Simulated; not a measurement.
## SnAs, one cell by several methods

```
CELL_PARAMETERS angstrom
0.00000 2.84050 2.84050
2.84050 0.00000 2.84050
2.84050 2.84050 0.00000
ATOMIC_POSITIONS crystal
Sn 0.00000 0.00000 0.00000
As 0.50000 0.50000 0.50000
```

Atom numbers follow the list: Sn1, As2.

The cell is COD entry 9008723, as deposited and not checked against the literature; nothing was relaxed. It differs from other determinations.

No spin–orbit coupling, which matters for the heavy atoms here.

Methods: DFT, PBE, PAW with the program's default frozen-core files, scalar-relativistic; DFT, PBE, all-electron PAW with datasets made for the crystal, scalar-relativistic; DFT, PBE, all-electron LAPW, scalar-relativistic.

For PAW: a Γ-centred 11×11×11 k mesh, Fermi–Dirac smearing of 0.05 eV, cutoff 420 eV, no spin polarisation. The crystal-made all-electron datasets (AE datasets) take a cutoff of 260 eV at this cell. LAPW targets a basis error of 0.5 meV/atom. The runs share mesh, smearing and spin set-up. Plane-wave (PAW) pressures include the program's estimate of the Pulay term.

Stress and pressure are positive in compression.

Levels count from the Fermi level.

| quantity | PAW | AE datasets | LAPW |
| --- | --- | --- | --- |
| pressure (GPa) | 4.76 | 4.75 | 4.75 |
| highest filled level at L (eV) | -0.724 | -0.724 | -0.724 |
| lowest empty level at L (eV) | 0.836 | 0.837 | 0.837 |
| highest filled level at Γ (eV) | -1.206 | -1.206 | -1.206 |
| lowest empty level at Γ (eV) | 5.518 | 5.518 | 5.518 |
| highest filled level at W (eV) | -5.031 | -5.030 | -5.030 |
| lowest empty level at W (eV) | 0.872 | 0.872 | 0.872 |

PAW's pressure differs from the LAPW value by about 0.01 GPa or less.

Timing: 3 timed runs behind this (inputs of 2 atoms) took 11 to 21 s of wall time each, on one thread (processor not recorded). Launch command: `dft run input.yaml --threads 1 --pin off --max-ram 2048MiB --backend cpu --events-out ev --progress --plain --runs-dir out`. The program was a development build.
